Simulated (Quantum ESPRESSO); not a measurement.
# Zr (Im-3m) in Quantum ESPRESSO: notebook

The runs below take Zr through phonons, with PBE, PBE+D2.

All numbers are computed with Quantum ESPRESSO 7.5; they aren't measurements. Logs are shortened: lines on timing, memory, paths and dates and some standing lists are left out, and cuts for length are marked.

## 1. The crystal as given

It takes space group Im-3m (No. 229, cubic). Conventional cell: a = 3.620 Å, b = 3.620 Å, c = 3.620 Å, α = 90.00°, β = 90.00°, γ = 90.00°. Around Zr (site symmetry m-3m) lie 8 Zr at 3.14 Å.

This isn't the form of Zr at room conditions, which is hcp.

## 2. Phonons, PBE

The input, pw.in:

```
&CONTROL
  calculation = 'scf'
  prefix = 'pwscf'
  outdir = './tmp'
  pseudo_dir = './pseudo'
  tprnfor = .true.
  tstress = .true.
  disk_io = 'low'
/
&SYSTEM
  ibrav = 0
  nat = 1
  ntyp = 1
  ecutwfc = 45
  ecutrho = 360
  nbnd = 12
  occupations = 'smearing'
  smearing = 'mv'
  degauss = 0.01469973
/
&ELECTRONS
  conv_thr = 2d-10
  electron_maxstep = 120
  mixing_beta = 0.5
/
ATOMIC_SPECIES
Zr    91.2240 zr_pbe_v1.uspp.F.UPF
CELL_PARAMETERS angstrom
  -1.8100000000    1.8100000000    1.8100000000
   1.8100000000   -1.8100000000    1.8100000000
   1.8100000000    1.8100000000   -1.8100000000
ATOMIC_POSITIONS angstrom
Zr     0.0000000000    0.0000000000    0.0000000000
K_POINTS automatic
10 10 10 0 0 0
```

The input, relax.in:

```
&CONTROL
  calculation = 'vc-relax'
  prefix = 'pwscf'
  outdir = './tmp'
  pseudo_dir = './pseudo'
  tprnfor = .true.
  tstress = .true.
  disk_io = 'low'
  nstep = 40
  forc_conv_thr = 0.0001
  etot_conv_thr = 1d-06
/
&SYSTEM
  ibrav = 0
  nat = 1
  ntyp = 1
  ecutwfc = 45
  ecutrho = 360
  nbnd = 12
  occupations = 'smearing'
  smearing = 'mv'
  degauss = 0.01469973
/
&ELECTRONS
  conv_thr = 2d-10
  electron_maxstep = 120
  mixing_beta = 0.5
/
&IONS
  ion_dynamics = 'bfgs'
/
&CELL
  cell_dynamics = 'bfgs'
  press = 0
  press_conv_thr = 0.2
/
ATOMIC_SPECIES
Zr    91.2240 zr_pbe_v1.uspp.F.UPF
CELL_PARAMETERS angstrom
  -1.8100000000    1.8100000000    1.8100000000
   1.8100000000   -1.8100000000    1.8100000000
   1.8100000000    1.8100000000   -1.8100000000
ATOMIC_POSITIONS angstrom
Zr     0.0000000000    0.0000000000    0.0000000000
K_POINTS automatic
10 10 10 0 0 0
```

The input, scf2.in:

```
&CONTROL
  calculation = 'scf'
  prefix = 'pwscf'
  outdir = './tmp'
  pseudo_dir = './pseudo'
  tprnfor = .true.
  tstress = .true.
  disk_io = 'low'
/
&SYSTEM
  ibrav = 0
  nat = 1
  ntyp = 1
  ecutwfc = 45
  ecutrho = 360
  nbnd = 12
  occupations = 'smearing'
  smearing = 'mv'
  degauss = 0.01469973
/
&ELECTRONS
  conv_thr = 1d-13
  electron_maxstep = 120
  mixing_beta = 0.5
  startingpot = 'file'
  startingwfc = 'file'
/
ATOMIC_SPECIES
Zr    91.2240 zr_pbe_v1.uspp.F.UPF
CELL_PARAMETERS angstrom
  -1.7837466126    1.7837466126    1.7837466126
   1.7837466126   -1.7837466126    1.7837466126
   1.7837466126    1.7837466126   -1.7837466126
ATOMIC_POSITIONS angstrom
Zr     0.0000000000    0.0000000000    0.0000000000
K_POINTS automatic
10 10 10 0 0 0
```

The input, ph.in:

```
phonons of Zr
&INPUTPH
  prefix = 'pwscf'
  outdir = './tmp'
  tr2_ph = 1d-18
  fildyn = 'dyn'
  niter_ph = 90
  alpha_mix(1) = 0.4
/
0.4330127019 0.4330127019 0.4330127019
```

Potentials or basis: GBRV 1.5 PBE.

Started as:

```
$ OMP_NUM_THREADS=1 pw.x -in pw.in > pw.out
$ OMP_NUM_THREADS=1 pw.x -in relax.in > relax.out
$ OMP_NUM_THREADS=1 pw.x -in scf2.in > scf2.out
$ OMP_NUM_THREADS=1 ph.x -in ph.in > ph.out
```

pw.out:

```text
This program is part of the open-source Quantum ESPRESSO suite
     for quantum simulation of materials; please cite
[... 9 lines left out ...]
     --------------------
     sticks:   dense  smooth     PW     G-vecs:    dense   smooth      PW
     Sum         941     471    173                18533     6531    1505

     Using Slab Decomposition

     bravais-lattice index     =            0
     lattice parameter (alat)  =       5.9243  a.u.
     unit-cell volume          =     160.0635 (a.u.)^3
     number of atoms/cell      =            1
     number of atomic types    =            1
     number of electrons       =        12.00
     number of Kohn-Sham states=           12
     kinetic-energy cutoff     =      45.0000  Ry
     charge density cutoff     =     360.0000  Ry
     scf convergence threshold =      2.0E-10
     mixing beta               =       0.5000
     number of iterations used =            8  plain     mixing
     Exchange-correlation= SLA  PW   PBE  PBE
                           (   1   4   3   4   0   0   0)

     celldm(1)=   5.924314  celldm(2)=   0.000000  celldm(3)=   0.000000
     celldm(4)=   0.000000  celldm(5)=   0.000000  celldm(6)=   0.000000

     crystal axes: (cart. coord. in units of alat)
               a(1) = (  -0.577350   0.577350   0.577350 )
               a(2) = (   0.577350  -0.577350   0.577350 )
               a(3) = (   0.577350   0.577350  -0.577350 )

     reciprocal axes: (cart. coord. in units 2 pi/alat)
               b(1) = ( -0.000000  0.866025  0.866025 )
               b(2) = (  0.866025 -0.000000  0.866025 )
               b(3) = (  0.866025  0.866025  0.000000 )

     PseudoPot. # 1 for Zr read from file:
     zr_pbe_v1.uspp.F.UPF
     Pseudo is Ultrasoft + core correction, Zval = 12.0
     Generated by new atomic code, or converted to UPF format
     Using radial grid of  887 points,  6 beta functions with:
                l(1) =   0
                l(2) =   0
                l(3) =   1
                l(4) =   1
                l(5) =   2
                l(6) =   2
     Q(r) pseudized with  6 coefficients,  rinner =    1.200   1.200   1.200
                                                       1.200   1.200

     atomic species   valence    mass     pseudopotential
     Zr               12.00    91.22400     Zr( 1.00)

     48 Sym. Ops., with inversion, found

   Cartesian axes

     site n.     atom                  positions (alat units)
         1        Zr     tau(   1) = (   0.0000000   0.0000000   0.0000000  )

     number of k points=    47  Marzari-Vanderbilt smearing, width (Ry)=  0.0147
                       cart. coord. in units 2pi/alat
        k(    1) = (   0.0000000   0.0000000   0.0000000), wk =   0.0020000
        k(    2) = (   0.0866025   0.0866025   0.0000000), wk =   0.0240000
        k(    3) = (   0.1732051   0.1732051   0.0000000), wk =   0.0240000
        k(    4) = (   0.2598076   0.2598076   0.0000000), wk =   0.0240000
        k(    5) = (   0.3464102   0.3464102   0.0000000), wk =   0.0240000
        k(    6) = (  -0.4330127  -0.4330127   0.0000000), wk =   0.0120000
[... 39 lines left out ...]
        k(   46) = (  -0.8660254  -0.0866025  -0.0866025), wk =   0.0240000
        k(   47) = (  -0.8660254  -0.8660254  -0.8660254), wk =   0.0020000

     Dense  grid:    18533 G-vectors     FFT dimensions: (  36,  36,  36)

     Smooth grid:     6531 G-vectors     FFT dimensions: (  25,  25,  25)

     Initial potential from superposition of free atoms

     starting charge      11.9979, renormalised to      12.0000

     negative rho (up, down):  5.985E-02 0.000E+00
     Starting wfcs are   13 randomized atomic wfcs

     Self-consistent Calculation

     iteration #  1     ecut=    45.00 Ry     beta= 0.50
     Davidson diagonalization with overlap
     ethr =  1.00E-02,  avg # of iterations =  3.7

     Threshold (ethr) on eigenvalues was too large:
     Diagonalizing with lowered threshold

     Davidson diagonalization with overlap
     ethr =  1.02E-04,  avg # of iterations =  2.6

     negative rho (up, down):  5.996E-02 0.000E+00
[... 58 lines left out ...]
     iteration #  8     ecut=    45.00 Ry     beta= 0.50
     Davidson diagonalization with overlap
     ethr =  1.72E-12,  avg # of iterations =  2.0

     negative rho (up, down):  6.045E-02 0.000E+00

     End of self-consistent calculation

          k = 0.0000 0.0000 0.0000 (   791 PWs)   bands (ev):

   -34.9550 -12.4997 -12.4997 -12.4997   8.2426  14.6906  14.6906  14.6906
    17.1098  17.1098  25.8848  25.8848
[... 18 lines left out ...]
   -34.8285 -13.3257 -12.7619 -12.5058  10.8293  13.0804  14.4978  17.0821
    17.6027  18.9069  24.0265  24.3893

          k =-0.4330-0.4330 0.0000 (   814 PWs)   bands (ev):

   -34.8150 -13.4073 -12.7887 -12.5065  10.8530  12.9473  15.0884  17.0908
    17.7451  19.7398  23.5061  23.5847

          k = 0.1732 0.0866 0.0866 (   827 PWs)   bands (ev):
[... 81 lines left out ...]
   -34.8041 -13.0776 -13.0776 -12.6953  12.3920  13.2569  13.2569  17.7006
    17.7006  21.3253  23.1231  23.1231

          k =-0.0000-0.1732 0.3464 (   822 PWs)   bands (ev):

   -34.8531 -13.0945 -12.7225 -12.5714  10.6902  13.7599  13.7616  16.0306
    17.2299  17.8393  25.2811  26.9069

          k = 0.0866-0.0866 0.3464 (   820 PWs)   bands (ev):
[... 46 lines left out ...]
   -34.8638 -12.8755 -12.7098 -12.7098  10.4810  14.2548  14.7317  14.7317
    15.8811  18.0171  26.3895  28.4105

          k =-0.0000-0.0866 0.4330 (   817 PWs)   bands (ev):

   -34.8248 -13.0646 -12.8045 -12.7400  11.3321  13.2868  14.6030  15.3019
    17.0156  18.0760  25.5168  28.2344

          k = 0.0000-0.1732 0.5196 (   817 PWs)   bands (ev):
[... 21 lines left out ...]
   -34.7613 -13.1545 -13.1545 -12.7773  12.2502  12.2502  13.9851  17.6046
    17.6046  22.2602  22.8255  22.8255

          k =-0.0000-0.0000 0.5196 (   811 PWs)   bands (ev):

   -34.7895 -13.0653 -12.9037 -12.9037  11.8227  12.5817  15.5457  15.5457
    17.1743  18.0736  26.3637  27.1748

          k = 0.0000-0.0866 0.6062 (   819 PWs)   bands (ev):
[... 26 lines left out ...]
   -34.7151 -13.1259 -13.1259 -13.1259  11.1222  11.1222  19.0901  19.0901
    19.0901  20.8316  20.8316  20.8316

     the Fermi energy is    13.5953 ev

!    total energy              =     -99.14643668 Ry
     estimated scf accuracy    <          1.8E-11 Ry
     smearing contrib. (-TS)   =       0.00018812 Ry
     internal energy E=F+TS    =     -99.14662479 Ry

     The total energy is F=E-TS. E is the sum of the following terms:
     one-electron contribution =     -18.59440346 Ry
     hartree contribution      =      13.81499240 Ry
     xc contribution           =     -17.76082849 Ry
     ewald contribution        =     -76.60638524 Ry

     convergence has been achieved in   8 iterations

     negative rho (up, down):  6.045E-02 0.000E+00

     Forces acting on atoms (cartesian axes, Ry/au):

     atom    1 type  1   force =     0.00000000    0.00000000    0.00000000

     Total force =     0.000000     Total SCF correction =     0.000000

     Computing stress (Cartesian axis) and pressure

     negative rho (up, down):  6.045E-02 0.000E+00
          total   stress  (Ry/bohr**3)                   (kbar)     P=      -36.29
  -0.00024667   0.00000000   0.00000000          -36.29        0.00        0.00
   0.00000000  -0.00024667   0.00000000            0.00      -36.29        0.00
   0.00000000   0.00000000  -0.00024667            0.00        0.00      -36.29

=------------------------------------------------------------------------------=
   JOB DONE.
=------------------------------------------------------------------------------=
```

It took 91 s on 1 thread of Arm Neoverse V2, shared host; peak memory 0.1 GiB.

Results:

* Free energy: -1348.9679 eV
* Relaxed volume: 22.70 Å³/atom
* Relaxed cell: a = 3.090 Å, b = 3.090 Å, c = 3.090 Å, α = 109.47°, β = 109.47°, γ = 109.47°
* Space group after relaxing (to 0.05 Å): Im-3m (No. 229)
* Pressure after relaxing: 0.0 GPa
* Band gap on the k mesh: none (metal or under the smearing width)
* Highest phonon frequency at the q point run: 117 cm⁻¹

The path:
```
step  energy change (eV)  largest force (eV/Å)  pressure (GPa)  volume (Å³)
   1              0.0000                0.0000           -3.63        23.72
   2             -0.0079                0.0000           -2.15        23.28
   3             -0.0119                0.0000            0.11        22.67
   4             -0.0119                0.0000            0.00        22.70
```

Final structure:
```
Zr
1.0
    -1.78375    1.78375    1.78375
     1.78375   -1.78375    1.78375
     1.78375    1.78375   -1.78375
Zr
1
Direct
  0.00000 0.00000 0.00000
```

Levels at points of the mesh, in eV from the Fermi level:
| k point | band 3 | band 4 | band 5 | band 6 | band 7 | band 8 | band 9 | band 10 |
| --- | --- | --- | --- | --- | --- | --- | --- | --- |
| (0.00, 0.00, 0.00) | -25.95 | -25.95 | -5.43 | 1.11 | 1.11 | 1.11 | 3.65 | 3.65 |
| (0.00, 0.00, -0.50) | -26.28 | -25.96 | -2.87 | -0.73 | 1.67 | 3.66 | 4.34 | 6.47 |
| (-0.50, -0.50, -0.50) | -26.66 | -26.66 | -2.66 | -2.66 | 5.78 | 5.78 | 5.78 | 7.56 |

Phonon frequencies in cm⁻¹ (negative: imaginary):
| q point | frequencies |
| --- | --- |
| (0.250, 0.250, 0.250) | 117 117 117 |

Phonon modes at q = (0.250, 0.250, 0.250) in reciprocal lattice units:
```csv
mode,symmetry,cm⁻¹
1,T_2,117
2,T_2,117
3,T_2,117
```

Caveat: the q point doesn't lie on the k mesh, which can shift a metal's frequencies strongly unless the mesh is converged.

[end of part 1 of 2]
